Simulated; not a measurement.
Input and command of a calculation (plane waves; scalar-relativistic PAW potentials unless the input names others):

```yaml
crystal:
  lattice:
    - [4.1902518811, 0.0, 0.0]
    - [-2.0951259405, 3.6288645773, 0.0]
    - [0.0, 0.0, 5.4349245585]
  atoms:
    - { symbol: Ba, position: [0.0, 0.0, 0.0] }
    - { symbol: Ga, position: [0.3333333333, 0.6666666667, 0.5] }
    - { symbol: Si, position: [0.6666666667, 0.3333333333, 0.5] }
basis:
  ecutwfc: 420
  ecutrho_ratio: 1
kpoints:
  mp_grid: { grid: [12, 12, 8] }
hamiltonian:
  xc: pbesol
scf:
  occupations: { method: gaussian, width: 0.1 }
  max_iter: 100
output:
  forces: true
  eigenvalues: true
  stress: true
```

```bash
dft run input.yaml --threads 1 --pin off --max-ram 1331MiB --backend cpu --events-out ev --progress --plain --runs-dir out
```

Abridged log:
```
Basis set: ecut = 420 eV, 1585 PW (Γ), exchange–correlation on 48×48×60 points (8 copies of the dense FFT grid, shifted against one another)
Bands: 18, of which v1, the nominal top of the filled ones, is band 14 counted from 1 (13 counted from 0)
Symmetry: 12 space group operations
k-points: 95 of 1152 (time reversal used)
SCF iter   1: F=—  HF=-10230.782988 eV  |F-HF|=—  |Δ(HF+E_count)|=         —  Δρ=3.79e-3  dr2=3.03e-2  ethr=1.77e-3  ⟨swp⟩=7.5  Hψ=10353  notcnv=0
SCF iter   2: F=—  HF=-10230.777231 eV  |F-HF|=—  |Δ(HF+E_count)|=   5.76e-3  Δρ=2.73e-3  dr2=6.28e-3  ethr=1.12e-4  ⟨swp⟩=2.0  Hψ=4061  notcnv=0  defer=15
SCF iter   3: F=—  HF=-10230.774535 eV  |F-HF|=—  |Δ(HF+E_count)|=   2.70e-3  Δρ=1.54e-3  dr2=1.53e-3  ethr=2.33e-5  ⟨swp⟩=2.0  Hψ=3140  notcnv=0  defer=15
SCF iter   4: F=—  HF=-10230.773393 eV  |F-HF|=—  |Δ(HF+E_count)|=   1.14e-3  Δρ=3.70e-4  dr2=2.51e-4  ethr=5.65e-6  ⟨swp⟩=2.0  Hψ=2411  notcnv=0  defer=15
SCF iter   5: F=—  HF=-10230.773327 eV  |F-HF|=—  |Δ(HF+E_count)|=   6.51e-5  Δρ=1.10e-4  dr2=1.51e-5  ethr=9.31e-7  ⟨swp⟩=2.2  Hψ=2823  notcnv=0  defer=15
SCF iter   6: F=—  HF=-10230.773263 eV  |F-HF|=—  |Δ(HF+E_count)|=   6.41e-5  Δρ=1.78e-5  dr2=3.79e-7  ethr=5.59e-8  ⟨swp⟩=2.0  Hψ=2889  notcnv=0  defer=15
SCF iter   7: F=-10230.773263 eV  HF=-10230.773263 eV  |F-HF|=2.48e-9  |Δ(HF+E_count)|=   1.33e-7  Δρ=3.12e-6  dr2=1.36e-8  ethr=3.70e-10  ⟨swp⟩=7.2  Hψ=9072  notcnv=0
SCF 1 converged in 7 iterations: F = -10230.773263 eV  dr2 = 1.36e-8
SCF converged after 7 iterations
Free energy (F): -10230.773263 eV
Harris-Foulkes:  -10230.773263 eV  (|F-HF|=2.48e-9)
Internal energy: -10230.766134 eV  (E = F + TS)
E sigma→0 (E₀):  -10230.769699 eV
Entropy (-TS):   -0.007129 eV (-2.376 meV/atom)
Fermi energy:    8.285696 eV
--- Forces (eV/Å), atoms counted from 1 ---
  atom   1  Ba     0.00000000     0.00000000     0.00000000
  atom   2  Ga     0.00000000     0.00000000     0.00000000
  atom   3  Si     0.00000000     0.00000000     0.00000000
--- Stress (GPa, compression-positive) ---
       12.830941       0.000000       0.000000
        0.000000      12.830941       0.000000
        0.000000       0.000000       7.459060
  P = ⅓ Tr σ = 11.0403 GPa (110.403 kbar)
```

Q: What should be changed?

A: The fault is a density cutoff too low for products of the waves, which reach up to 4 times the waves' cutoff (basis.ecutrho_ratio: not typed → 1, the first being the value of the sound run). Setting it back cures it. The log, from which this was withheld above, says: «Warning: basis.ecutrho_ratio = 1 (ecutrho = 420 eV) is below the records' recommended 1680 eV» «settings of this run that can trade accuracy for cost: basis.ecutrho_ratio < 4. Do not mix this run's numbers with those of runs without the same settings; the input reference describes each key» The run converged all the same, with an energy at zero smearing 684 meV/atom below the reference's, pressure 11.04 GPa, largest force 0.000 eV/Å, no gap on the mesh, so convergence alone doesn't show that an input is right. A reference run from the same start on usual settings converged with pressure -2.28 GPa, largest force 0.000 eV/Å, no gap on the mesh.

Of two timed runs behind this (inputs of 3 atoms), the shorter took 7 s of wall time and the longer 7.8 s, on one thread (processor not recorded). Of these: PBEsol single point, 7.8 s. The program was a development build.
